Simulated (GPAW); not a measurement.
Runs of GPAW 26.7.0 on TmSb. The structure is cubic, space group Fm-3m (No. 225). Conventional cell: a = 6.105 Å, b = 6.105 Å, c = 6.105 Å, α = 90.00°, β = 90.00°, γ = 90.00°. Tm (site symmetry m-3m) is surrounded by 6 Sb at 3.05 Å. Around Sb (site symmetry m-3m) lie 6 Tm at 3.05 Å. 

```csv
task,level,potentials or basis,spin,U,k mesh,cutoff (eV),maxiter,convergence,band path,band points,spin axis theta (degrees),pressure (GPa),moment (μB),V0 of scaled cells (Å³/atom),B0 (GPa)
single point,r2SCAN,"GPAW PAW data sets (gpaw-data 1.2.1), pw","collinear, ferromagnetic start",-,6 × 6 × 6,600,120,default,-,-,-,3.2,1.65,-,-
band structure,LDA,"the program's PAW data sets (release 1.2.1) made for this functional, pw","collinear, ferromagnetic start, SOC",-,5 × 5 × 5,800,150,-,"GXWKGLUWLK,UX",100,0,-1.2,(b),-,-
equation of state,LDA+U,"the program's PAW data sets (release 1.2.1) made for this functional, pw","collinear, ferromagnetic start",Tm f U = 7 eV,5 × 5 × 5,800,150,-,-,-,-,-,-,28.53,54
equation of state,LDA,"the program's PAW data sets (release 1.2.1) made for this functional, pw","collinear, ferromagnetic start",-,5 × 5 × 5,800,150,-,-,-,-,-,-,27.81,(c)
band structure,LDA,"JTH PAW 2.0, LDA, pw","collinear, ferromagnetic start",-,5 × 5 × 5,800,150,-,"GXWKGLUWLK,UX",80,-,-1.4,(a),-,-
```

Alike in all rows: cell as given; smearing fermi-dirac 0.05 eV.

Problem. Fill in the values left out.

Solution. (a) 1.38; (b) 1.36; (c) 55.

Caveats: one-centre terms of the f shell are cut off; the magnetic or orbital state may not be the lowest; without U or exact exchange the f levels are misplaced, which can close gaps and shift moments and volumes (some runs); the cutoff is short for stress and forces, so pressures can be off by a GPa or more (some runs); the PAW data sets were made with another functional, which shifts forces and pressure a little (some runs); spin-orbit coupling was added after a scalar SCF, so levels and gaps hold it while energy, forces, pressure and moments don't (some runs).

Not every run made on this cell is shown here.

Wall times with 2 atoms in the input: LDA band structure (2 runs), 2.1 to 2.2 min each; LDA equation of state, 3.4 min; r2SCAN single point, 3.4 min; LDA+U equation of state, 4.3 min. They ran on one thread of AMD EPYC 9R45 (Zen 5) or Arm Neoverse V2. This isn't a like-for-like benchmark. The hosts were shared, so the times are rough.
